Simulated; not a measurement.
YCuO$_{2}$: energy from the work of forces and stress

```yaml
crystal:
  lattice:
    - [1.76533, 1.01921, 5.67273]
    - [-1.76533, 1.01921, 5.67273]
    - [0.00000, -2.03843, 5.67273]
  atoms:
    - { symbol: Y, position: [0.50000, 0.50000, 0.50000] }
    - { symbol: Cu, position: [0.00000, 0.00000, 0.00000] }
    - { symbol: O, position: [0.10644, 0.10644, 0.10644] }
    - { symbol: O, position: [0.89356, 0.89356, 0.89356] }
```

These are results of an electronic-structure code, DFT PBE, scalar-relativistic, plane waves, PAW, not measurements.

Settings: cutoff 420 eV, Γ-centred mesh 6×6×6 on the computed 4-atom cell, Gaussian smearing of 0.02 eV; no spin polarisation.

At the start the stress (GPa, compression positive, xx yy zz yz xz xy) is 2.09 2.09 3.40 0.00 0.00 0.00 and the forces (eV/Å) are Y1 (0.00, 0.00, 0.00); Cu2 (0.00, 0.00, 0.00); O3 (0.00, 0.00, 0.12); O4 (0.00, 0.00, -0.12). Each variant moves atoms by u and then strains the cell by ε, so an atom ends at (r + u)(1 + ε); shears are tensor components, each standing twice in ε. The starting volume is 61.24 Å³.

Variant 1: strain (xx yy zz yz xz xy, %) 4.17 3.42 4.07 -0.50 -0.16 -0.01, moves (Å) Y1 (-0.012, -0.046, 0.030); Cu2 (0.061, 0.026, -0.027); O3 (-0.003, 0.030, 0.037); O4 (-0.046, -0.010, -0.040). There the stress is -7.45 -6.45 -12.86 0.93 0.70 -0.12 GPa and the forces (eV/Å) are Y1 (-0.08, 0.25, -0.33); Cu2 (-0.29, -0.06, 0.45); O3 (0.03, -0.28, -0.80); O4 (0.34, 0.09, 0.68).

Variant 2: strain (xx yy zz yz xz xy, %) 1.52 1.52 3.02 0.00 0.00 0.00, moves (Å) O3 (0.000, 0.000, 0.042); O4 (0.000, 0.000, -0.042). There the stress is -1.95 -1.95 -9.55 0.00 0.00 0.00 GPa and the forces (eV/Å) are Y1 (0.00, 0.00, 0.00); Cu2 (0.00, 0.00, 0.00); O3 (0.00, 0.00, -0.99); O4 (0.00, 0.00, 0.99).

Variant 3: strain (xx yy zz yz xz xy, %) 0.02 0.02 9.02 0.00 0.00 0.00, moves (Å) O3 (0.000, 0.000, -0.212); O4 (0.000, 0.000, 0.212). There the stress is -6.47 -6.47 -6.03 0.00 0.00 0.00 GPa and the forces (eV/Å) are Y1 (0.00, 0.00, 0.00); Cu2 (0.00, 0.00, 0.00); O3 (0.00, 0.00, 4.18); O4 (0.00, 0.00, -4.18).

Variant 4: strain (xx yy zz yz xz xy, %) -0.75 -0.75 5.25 0.00 0.00 0.00, moves (Å) O3 (0.000, 0.000, 0.354); O4 (0.000, 0.000, -0.354). There the stress is 23.28 23.28 -9.14 0.00 0.00 0.00 GPa and the forces (eV/Å) are Y1 (0.00, 0.00, 0.00); Cu2 (0.00, 0.00, 0.00); O3 (0.00, 0.00, -5.74); O4 (0.00, 0.00, 5.74).

**Question.** Estimate each change of free energy from forces and stresses by the trapezoid rule along the path (r + tu)(1 + tε), t from 0 to 1, and compare with the computed change.

**Answer.** The derivative of the energy along the path is −F·u(1 + tε) for the atoms and −V σ(1 + tε)⁻¹ : ε for the cell, with F, σ and V taken at t (σ positive in compression; 1 eV/Å³ = 160.2 GPa). Averaging t = 0 and t = 1 gives, in meV per atom:
```tsv
variant	work on atoms	work on cell	sum	computed
1	16.2	40.7	56.9	64.5
2	9.5	9.2	18.7	21.5
3	248.0	11.5	259.5	255.4
4	523.3	32.9	556.2	668.5
```

The rule is exact for a quadratic energy surface and overshoots a term ct³ by c/2, so the difference between the last two columns measures the net anharmonic part along the path (terms of opposite sign can cancel, and the finite basis adds a little): 2 to 17 % here. The largest difference belongs to a path far outside the harmonic range.

Time and hardware: 5 timed runs behind this (PBE single point; inputs of 4 atoms) needed 1.7 to 8.2 s of wall time each (median 2.1 s), on one thread of Intel Xeon 6975P-C (Granite Rapids). Launch command: `dft run input.yaml --threads 1 --pin off --max-ram 2560MiB --backend cpu --events-out ev --progress --plain --runs-dir out`. The hosts were shared, and the program was a development build.
